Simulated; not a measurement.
# Mo4H2SeS8: reference runs

How does Mo4H2SeS8 come out in PBE? The cell is run as given.

Program: an electronic-structure code. These are calculated values, not measurements. Logs are shortened: lines on timing, memory, paths and dates and some standing lists are left out, and cuts for length are marked.

## (1) The cell of the first run

The cell holds a slab with vacuum, 15 atoms: a = 6.326 Å, b = 6.326 Å, c = 22.084 Å, α = 90.00°, β = 90.00°, γ = 120.00°.

## (2) Single point, PBE

input.yaml reads:

```yaml
crystal:
  lattice:
    - [6.3260014271, 0.0, 0.0]
    - [-3.1630007137, 5.4784779403, 0.0]
    - [0.0, 0.0, 22.084193365]
  atoms:
    - { symbol: S, position: [0.6666666667, 0.3333333333, 0.3622500432] }
    - { symbol: S, position: [0.6666666667, 0.8333333333, 0.3622500432] }
    - { symbol: S, position: [0.1666666667, 0.3333333333, 0.3622500432] }
    - { symbol: S, position: [0.1666666667, 0.8333333333, 0.3622500432] }
    - { symbol: Mo, position: [0.3333333333, 0.1666666667, 0.4302648819] }
    - { symbol: Mo, position: [0.3333333333, 0.6666666667, 0.4302648819] }
    - { symbol: Mo, position: [0.8333333333, 0.1666666667, 0.4302648819] }
    - { symbol: Mo, position: [0.8333333333, 0.6666666667, 0.4302648819] }
    - { symbol: S, position: [0.6666666667, 0.3333333333, 0.4982519933] }
    - { symbol: S, position: [0.6666666667, 0.8333333333, 0.4982519933] }
    - { symbol: S, position: [0.1666666667, 0.3333333333, 0.4982519933] }
    - { symbol: S, position: [0.1666666667, 0.8333333333, 0.4982519933] }
    - { symbol: Se, position: [0.5, 0.5, 0.5978707552] }
    - { symbol: H, position: [0.6989102209, 0.6108020903, 0.6468062079] }
    - { symbol: H, position: [0.3010897791, 0.3891979097, 0.6468062079] }
hamiltonian:
  xc: pbe
  pseudopotentials: { kind: paw }
kpoints:
  mp_grid: { grid: [5, 5, 1] }
scf:
  occupations: { method: fermi_dirac, width: 0.05 }
output:
  forces: true
  eigenvalues: true
efield:
  axis: 3
  dipole_correction: true
  ramp_width: 0.04
```

Potentials or basis: built-in PAW.

On the command line:

```console
$ dft run input.yaml --threads 4 --pin off --max-ram 11264MiB --backend cpu --events-out ev --progress --plain --runs-dir out
```

Output:

```text
Warning: RAYON_NUM_THREADS=4 ignored (pool sized by the plan → 4); use --threads N
Engine: dft, aarch64-unknown-linux-gnu
Pseudopotentials: kind: paw
Pseudopotential: S, paw, valence charge 6, recommended cutoff 420 eV (normal), S.paw
Pseudopotential: Mo, paw, valence charge 14, recommended cutoff 420 eV (normal), Mo.paw
Pseudopotential: Se, paw, valence charge 16, recommended cutoff 420 eV (normal), Se.paw
Pseudopotential: H, paw, valence charge 1, recommended cutoff 420 eV (normal), H.paw
Functional definition: PBE
  parameter kappa = 0.804
  parameter beta = 0.06672455060314922
  exchange = pbe_x(kappa = kappa, mu = beta*pi^2/3)
  correlation = pbe_c(beta = beta)
Crystal: 15 atoms, lattice volume = 765.369 Å³
Basis set: ecut = 420 eV, 14929 PW (Γ), exchange–correlation on 90×90×300 points (8 copies of the dense FFT grid, shifted against one another)
Bands: 76, of which v1, the nominal top of the filled ones, is band 61 counted from 1 (60 counted from 0)
Symmetry: 1 space group operations
Space group: P1 (ITA 1), of the structure as read, at distance tolerance 9.1e-5 Å
k-points: 13 of 25 (time reversal used)
Non-local potential: S, projectors of the file, l = 0: 2, l = 1: 2, l = 2: 2
Non-local potential: Mo, projectors of the file, l = 0: 3, l = 1: 2, l = 2: 2, l = 3: 1
Non-local potential: Se, projectors of the file, l = 0: 2, l = 1: 2, l = 2: 3, l = 3: 1
Non-local potential: H, projectors of the file, l = 0: 2, l = 1: 1
PAW form: soft (Blöchl's): semilocal exchange-correlation on the pseudo side does not see the compensation charge
PAW one-centre angular grid: S, 110 points (default); XC on 64 Gauss nodes
PAW one-centre angular grid: Mo, 590 points (default); XC on 64 Gauss nodes
PAW one-centre angular grid: Se, 590 points (default); XC on 64 Gauss nodes
PAW one-centre angular grid: H, 110 points (default); XC on 64 Gauss nodes
Initial density: superposition of atomic densities (neutral atoms: chi_scale 0, normalization atom), corrected by the library's trained network
Initial wavefunctions: pseudopotential atomic-orbital guess
Functional: x = pbe(κ = 0.804, μ = 0.2195149727645171), c = pbe(β = 0.06672455060314922)
SCF iter   1: F=—  HF=-32550.703148 eV  |F-HF|=—  |Δ(HF+E_count)|=         —  Δρ=3.65e-3  dr2=1.38e-1  ethr=1.77e-3  p=0.089 e·Å  D=2.11e-2 V/Å  ΔV_dip=-0.47 eV  dr2_dipole=1.45e-2  V_vac-E_F(+/−)=4.74/5.21 eV  ⟨swp⟩=8.1  Hψ=4561  notcnv=0
efield: sawtooth ramp at fractional position 0.9845 (placed from the atoms, in the widest stretch of the axis that holds none; the zero of the levels goes with the place), width 0.0400; the density the first Hamiltonian is built on has a dipole p = 0.089 e·Å; the dipole correction subtracts the counter field D = 2.11e-2 V/Å, which shifts the + side's vacuum level by -0.47 eV against the − side's; the planar-averaged density in the ramp window peaks in size at 3.1e-5 e/Å³
preconditioner: auto → Resta (q_TF=auto, 2.009 Å⁻¹)  ε∞=3.1  [insulator: Δε(μ)=1.350 eV  Ē_g=8.217 eV  σ=0.050 eV  W_gap=1.00  n_scr=98 (ndim 8)  ℏωp=12.0 eV  f_vac=0.650  D(μ)=0.00/eV (n_scr^D=0)  ε∞_Penn≈3.1  vacuum switching on, ρ_ref=4.9e-3 e/Å³]
SCF iter   2: F=—  HF=-32550.716501 eV  |F-HF|=—  |Δ(HF+E_count)|=   1.34e-2  Δρ=2.47e-3  dr2=1.01e-1  ethr=1.13e-4  p=0.152 e·Å  D=3.59e-2 V/Å  ΔV_dip=-0.79 eV  dr2_dipole=1.07e-2  V_vac-E_F(+/−)=4.36/5.15 eV  ⟨swp⟩=3.0  Hψ=1744  notcnv=0  defer=53
SCF iter   3: F=—  HF=-32550.709519 eV  |F-HF|=—  |Δ(HF+E_count)|=   6.98e-3  Δρ=1.41e-3  dr2=1.00e-2  ethr=8.29e-5  p=0.121 e·Å  D=2.86e-2 V/Å  ΔV_dip=-0.63 eV  dr2_dipole=4.90e-4  V_vac-E_F(+/−)=4.47/5.10 eV  ⟨swp⟩=2.0  Hψ=1385  notcnv=0  defer=53
SCF iter   4: F=—  HF=-32550.717694 eV  |F-HF|=—  |Δ(HF+E_count)|=   8.18e-3  Δρ=8.10e-4  dr2=1.02e-2  ethr=8.22e-6  p=0.126 e·Å  D=2.97e-2 V/Å  ΔV_dip=-0.66 eV  dr2_dipole=4.84e-5  V_vac-E_F(+/−)=4.40/5.06 eV  ⟨swp⟩=2.0  Hψ=1446  notcnv=0  defer=53
SCF iter   5: F=—  HF=-32550.717405 eV  |F-HF|=—  |Δ(HF+E_count)|=   2.90e-4  Δρ=1.99e-4  dr2=2.93e-4  ethr=8.22e-6  p=0.125 e·Å  D=2.96e-2 V/Å  ΔV_dip=-0.65 eV  dr2_dipole=2.72e-5  V_vac-E_F(+/−)=4.37/5.03 eV  ⟨swp⟩=2.0  Hψ=1189  notcnv=0  defer=53
SCF iter   6: F=—  HF=-32550.717535 eV  |F-HF|=—  |Δ(HF+E_count)|=   1.31e-4  Δρ=8.52e-5  dr2=1.44e-4  ethr=2.40e-7  p=0.122 e·Å  D=2.87e-2 V/Å  ΔV_dip=-0.63 eV  dr2_dipole=5.17e-6  V_vac-E_F(+/−)=4.38/5.01 eV  ⟨swp⟩=3.2  Hψ=1755  notcnv=0  defer=53
SCF iter   7: F=—  HF=-32550.717533 eV  |F-HF|=—  |Δ(HF+E_count)|=   2.51e-6  Δρ=3.77e-5  dr2=1.35e-5  ethr=1.18e-7  p=0.122 e·Å  D=2.87e-2 V/Å  ΔV_dip=-0.63 eV  dr2_dipole=7.15e-7  V_vac-E_F(+/−)=4.37/5.01 eV  ⟨swp⟩=2.0  Hψ=1215  notcnv=0  defer=53
SCF iter   8: F=—  HF=-32550.717184 eV  |F-HF|=—  |Δ(HF+E_count)|=   3.49e-4  Δρ=1.59e-5  dr2=2.31e-6  ethr=1.10e-8  p=0.121 e·Å  D=2.86e-2 V/Å  ΔV_dip=-0.63 eV  dr2_dipole=2.78e-8  V_vac-E_F(+/−)=4.37/5.00 eV  ⟨swp⟩=2.0  Hψ=1476  notcnv=0  defer=53
SCF iter   9: F=—  HF=-32550.717186 eV  |F-HF|=—  |Δ(HF+E_count)|=   1.76e-6  Δρ=1.11e-5  dr2=2.37e-6  ethr=1.89e-9  p=0.121 e·Å  D=2.86e-2 V/Å  ΔV_dip=-0.63 eV  dr2_dipole=1.23e-12  V_vac-E_F(+/−)=4.37/5.00 eV  ⟨swp⟩=2.0  Hψ=1345  notcnv=0  defer=53
SCF iter  10: F=—  HF=-32550.717186 eV  |F-HF|=—  |Δ(HF+E_count)|=   2.45e-7  Δρ=4.37e-6  dr2=2.50e-7  ethr=1.89e-9  p=0.121 e·Å  D=2.85e-2 V/Å  ΔV_dip=-0.63 eV  dr2_dipole=2.40e-9  V_vac-E_F(+/−)=4.37/5.00 eV  ⟨swp⟩=2.0  Hψ=1200  notcnv=0  defer=53
SCF iter  11: F=-32550.717186 eV  HF=-32550.717186 eV  |F-HF|=5.14e-8  |Δ(HF+E_count)|=   6.46e-8  Δρ=1.65e-6  dr2=3.12e-8  ethr=8.20e-11  p=0.121 e·Å  D=2.85e-2 V/Å  ΔV_dip=-0.63 eV  dr2_dipole=1.79e-10  V_vac-E_F(+/−)=4.37/5.00 eV  ⟨swp⟩=12.4  Hψ=4064  notcnv=0
SCF 1 converged in 11 iterations: F = -32550.717186 eV  dr2 = 3.12e-8
SCF converged after 11 iterations
Free energy (F): -32550.717186 eV
Harris-Foulkes:  -32550.717186 eV  (|F-HF|=5.14e-8)
Internal energy: -32550.717185 eV  (E = F + TS)
E sigma→0 (E₀):  -32550.717185 eV
Entropy (-TS):   -0.000000 eV (-0.000 meV/atom)
Fermi energy:    0.257106 eV
Dipole field:    D = 0.028543 V/Å  (p = 0.120727 e·Å, saw-weighted, corrected)
Work function:   Φ+ = 4.3725 eV   Φ− = 5.0029 eV
Levels:          The Fermi level and band energies are counted from a zero that moves with the ramp; work functions are not
--- Per-component energies (eV) ---
  E_band       = -2299.251885
  E_kinetic    = 2784.899557
  E_local      = -87196.100031  (includes V_loc(G=0)·N_el)
  E_nonlocal   = 206.418240
  E_hartree    = 42023.561209
  E_xc         = -1640.865359
  E_vxc        = -1747.503479  (∫ρ·V_xc dr)
  E_paw        = -19520.042037  (= ΣΔE_a)
  E_vpaw       = -397.819217  (= ΣTr[D̂ρ^β])
  E_aug_tail   = -0.002813  (compensation charges beyond the density's cutoff)
  E_efield     = 0.001723  (sawtooth field / dipole correction)
  E_vefield    = 3.751472  (∫n·V_field dr)
  E_ewald      = 30791.412325
  E_smearing   = -0.000000  (= −TS)
  E_closure    = -0.000000  (closes the sum)
  Σ components = -32550.717186   (vs F -32550.717186, Δ=0.00e0)
--- Forces (eV/Å), atoms counted from 1 ---
  atom   1  S     -0.00482625     0.00589392    -1.40214095
  atom   2  S      0.00307142    -0.00593256    -1.39999049
  atom   3  S     -0.00106426    -0.00104945    -1.38879004
  atom   4  S     -0.01099666    -0.00452483    -1.40240014
  atom   5  Mo     0.11121791     0.06347493     0.05950144
  atom   6  Mo     0.10658712     0.04811036     0.09066485
  atom   7  Mo    -0.03300610    -0.01335571    -0.38141256
  atom   8  Mo    -0.02419831    -0.03280901    -0.12714099
  atom   9  S      0.55759660    -0.27012915     0.72629142
  atom  10  S      0.05212012     0.57933489     0.78146284
  atom  11  S     -0.30460692    -0.18432258     1.10404170
  atom  12  S      0.00727955     0.00322152     1.39737963
  atom  13  Se    -0.53715564    -0.21976008     2.92644927
  atom  14  H     -0.39193008    -0.27297447    -0.49540316
  atom  15  H      0.46991263     0.30482120    -0.48856713
  max |Σ_I F_I| component: 5.43e-5 eV/Å
--- Band table (eV; the first three rows and the last of 13) ---
  k-point 0: bands = ["-61.5587", "-61.5282", "-61.5144", "-61.4492", "-47.7313", "-47.7177", "-47.5091", "-47.4680", "-47.4182", "-35.9407", "-35.9153", "-35.9019", "-35.7283", "-35.6579", "-35.6455", "-35.6121", "-35.5971", "-35.5945", "-35.5864", "-35.4968", "-35.4885", "-15.2004", "-13.8925", "-13.2831", "-13.2518", "-13.2222", "-13.0962", "-12.9581", "-12.9400", "-12.8628", "-7.0431", "-6.7505", "-6.7459", "-6.6567", "-5.9339", "-5.7749", "-5.7255", "-5.3931", "-5.1337", "-5.0184", "-4.7532", "-4.2470", "-4.2129", "-4.2089", "-4.2057", "-3.7266", "-3.7239", "-2.7781", "-2.5690", "-2.5073", "-2.5050", "-2.4757", "-1.9407", "-1.9164", "-1.8982", "-1.8563", "-1.5353", "-1.4282", "-1.3033", "-0.6992", "-0.4251", "1.4984", "1.5064", "1.5174", "2.0501", "2.0656", "2.0799", "2.0822", "2.1239", "2.4749", "2.4810", "2.8672", "3.2796", "3.4043", "3.4954", "3.7389"]
  k-point 1: bands = ["-61.5555", "-61.5302", "-61.5150", "-61.4499", "-47.7313", "-47.7177", "-47.5091", "-47.4680", "-47.4182", "-35.9147", "-35.8917", "-35.8717", "-35.7208", "-35.6623", "-35.6467", "-35.6318", "-35.6184", "-35.5916", "-35.5878", "-35.5297", "-35.5026", "-15.0504", "-13.8705", "-13.4579", "-13.2707", "-13.2479", "-13.1210", "-12.9839", "-12.9413", "-12.8537", "-6.8811", "-6.5733", "-6.5632", "-6.4943", "-5.9181", "-5.8486", "-5.6194", "-5.3938", "-5.0363", "-4.9189", "-4.7201", "-4.2816", "-4.1423", "-4.0901", "-4.0814", "-4.0292", "-3.5627", "-3.1047", "-2.7836", "-2.7347", "-2.5724", "-2.5041", "-2.4790", "-2.2278", "-2.0824", "-1.7491", "-1.5852", "-1.3710", "-1.2533", "-0.8382", "-0.4750", "1.4895", "1.5251", "1.5611", "1.9092", "1.9531", "2.0797", "2.0999", "2.1448", "2.2627", "2.3670", "2.9229", "3.1689", "3.2416", "3.4665", "3.6569"]
  k-point 2: bands = ["-61.5476", "-61.5362", "-61.5158", "-61.4510", "-47.7313", "-47.7177", "-47.5091", "-47.4680", "-47.4182", "-35.8686", "-35.8418", "-35.7821", "-35.7022", "-35.6859", "-35.6771", "-35.6715", "-35.6478", "-35.6136", "-35.5922", "-35.5724", "-35.5225", "-14.6447", "-14.0754", "-13.6818", "-13.2968", "-13.2603", "-13.2050", "-13.0082", "-12.9272", "-12.8352", "-6.5864", "-6.2501", "-6.1991", "-6.1610", "-5.9566", "-5.9337", "-5.5320", "-5.0452", "-4.8364", "-4.7150", "-4.6182", "-4.5460", "-4.3673", "-4.1040", "-4.0430", "-3.7499", "-3.6650", "-3.5847", "-3.3939", "-3.2542", "-3.1161", "-2.5772", "-2.5305", "-2.3573", "-2.0950", "-1.7542", "-1.6361", "-1.3879", "-1.3298", "-1.1463", "-0.6717", "1.4760", "1.5262", "1.5927", "1.7127", "1.7609", "1.9062", "2.0414", "2.1393", "2.1984", "2.6062", "2.6482", "2.6782", "2.9219", "3.3725", "3.6373"]
  k-point 12: bands = ["-61.5509", "-61.5315", "-61.5176", "-61.4507", "-47.7313", "-47.7177", "-47.5091", "-47.4680", "-47.4182", "-35.8813", "-35.8335", "-35.8256", "-35.7085", "-35.6891", "-35.6668", "-35.6527", "-35.6278", "-35.6023", "-35.5918", "-35.5793", "-35.5172", "-14.7706", "-13.8957", "-13.6207", "-13.5431", "-13.2140", "-13.0783", "-13.0546", "-12.9021", "-12.8286", "-6.6527", "-6.3264", "-6.2908", "-6.2112", "-6.1605", "-5.6463", "-5.3869", "-5.2303", "-4.9474", "-4.8105", "-4.6561", "-4.4628", "-4.3419", "-4.1217", "-4.0034", "-3.9480", "-3.6337", "-3.3796", "-3.2955", "-3.2538", "-2.7449", "-2.7033", "-2.6502", "-2.3005", "-2.0323", "-1.6541", "-1.6358", "-1.5139", "-1.0937", "-0.9715", "-0.6848", "1.2416", "1.4932", "1.5360", "1.7612", "1.8046", "1.8423", "1.9028", "2.0034", "2.5423", "2.6420", "2.6819", "2.8000", "2.8684", "3.5407", "3.8239"]
```

It took 21 s on 4 threads of Arm Neoverse V2, shared host; peak memory 1.8 GiB.

What came out:

| Quantity | Value |
| --- | --- |
| Free energy | -32550.7172 eV |
| Largest force | 2.983 eV/Å |
| Band gap on the k mesh | 1.40 eV, indirect (least direct gap 1.66 eV) |
| Work function of the upper face | 4.37 eV |
| Work function of the lower face | 5.00 eV |
| Dipole across the slab | 0.121 e·Å |

Forces in eV/Å, atoms in the order of the input:
```
S   -0.005  0.006 -1.402
S    0.003 -0.006 -1.400
S   -0.001 -0.001 -1.389
S   -0.011 -0.005 -1.402
Mo   0.111  0.063  0.060
Mo   0.107  0.048  0.091
Mo  -0.033 -0.013 -0.381
Mo  -0.024 -0.033 -0.127
S    0.558 -0.270  0.726
S    0.052  0.579  0.781
S   -0.305 -0.184  1.104
S    0.007  0.003  1.397
Se  -0.537 -0.220  2.926
H   -0.392 -0.273 -0.495
H    0.470  0.305 -0.489
```

Caveat: odd divisions of the mesh miss points on the zone boundary, where band edges often lie, so the gap on the mesh can be too wide.
